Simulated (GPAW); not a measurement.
Sb: relaxation of cell and atoms with PBEsol

Crystal: Sb.

```
Sb
1.0
     2.15420    1.24373    3.75800
    -2.15420    1.24373    3.75800
     0.00000   -2.48746    3.75800
Sb
2
Direct
  0.76651 0.76651 0.76651
  0.23349 0.23349 0.23349
```

- Program: GPAW 26.7.0
- Task: relaxation of cell and atoms
- Functional: PBEsol
- Potentials or basis: PAW data sets generated in the run's folder for this functional
- Cutoff: 600 eV
- Basis: pw
- k mesh: 6 × 6 × 6
- Occupations: fermi-dirac, width 0.05 eV
- Spin: no spin polarisation
- Maxiter: 150
- Optimizer: BFGS
- Fmax: 0.02 eV/Å
- Max steps: 60
- Convergence: density=1e-05 forces=0.0001

```
Relaxed volume                         : 29.96 Å³/atom
Relaxed cell                           : a = 4.481 Å, b = 4.481 Å, c = 4.481 Å, α = 57.47°, β = 57.47°, γ = 57.47°
Space group after relaxing (to 0.05 Å) : R-3m (No. 166)
Energy gained by relaxing              : 0.2 meV/atom
Ionic steps                            : 6
Pressure after relaxing                : 0.1 GPa
Band gap on the k mesh                 : none (metal or under the smearing width)
```

The path:
| step | energy change (eV) | largest force (eV/Å) | pressure (GPa) | volume (Å³) |
| --- | --- | --- | --- | --- |
| 1 | 0.0000 | 0.0013 | -0.22 | 60.41 |
| 2 | -0.0001 | 0.0038 | -0.17 | 60.36 |
| 3 | -0.0002 | 0.0244 | 0.05 | 60.10 |
| 4 | -0.0003 | 0.0241 | 0.07 | 60.06 |
| 5 | -0.0004 | 0.0100 | 0.10 | 59.91 |
| 6 | -0.0004 | 0.0001 | 0.05 | 59.92 |

Final structure:
```
CELL_PARAMETERS angstrom
2.15432 1.24379 3.72697
-2.15432 1.24379 3.72697
0.00000 -2.48759 3.72697
ATOMIC_POSITIONS crystal
Sb 0.76607 0.76607 0.76607
Sb 0.23393 0.23393 0.23393
```

Levels at points of the mesh, in eV from the Fermi level:
| k point | band 11 | band 12 | band 13 | band 14 | band 15 | band 16 | band 17 | band 18 | band 19 | band 20 |
| --- | --- | --- | --- | --- | --- | --- | --- | --- | --- | --- |
| (0.00, 0.00, 0.00) | -12.79 | -4.80 | -2.06 | -1.85 | -1.85 | 2.10 | 2.70 | 2.70 | 5.05 | 5.05 |
| (0.50, 0.00, 0.00) | -10.40 | -9.71 | -1.94 | -1.80 | -0.33 | -0.26 | 0.15 | 0.41 | 7.62 | 8.47 |
| (0.50, 0.50, 0.00) | -10.39 | -8.00 | -5.54 | -3.80 | -3.74 | 1.46 | 4.96 | 5.48 | 6.98 | 9.15 |
| (0.50, 0.50, 0.50) | -11.19 | -9.07 | -1.35 | -1.35 | -0.55 | 0.04 | 0.04 | 1.02 | 7.03 | 8.97 |

Run time: 2.8 min on 1 thread of Arm Neoverse V1 (shared host), peak memory 0.28 GiB.

Caveat: the real-space grid changes only in steps as the cell moves. Spin-orbit coupling is left out, which matters for the levels of Sb.
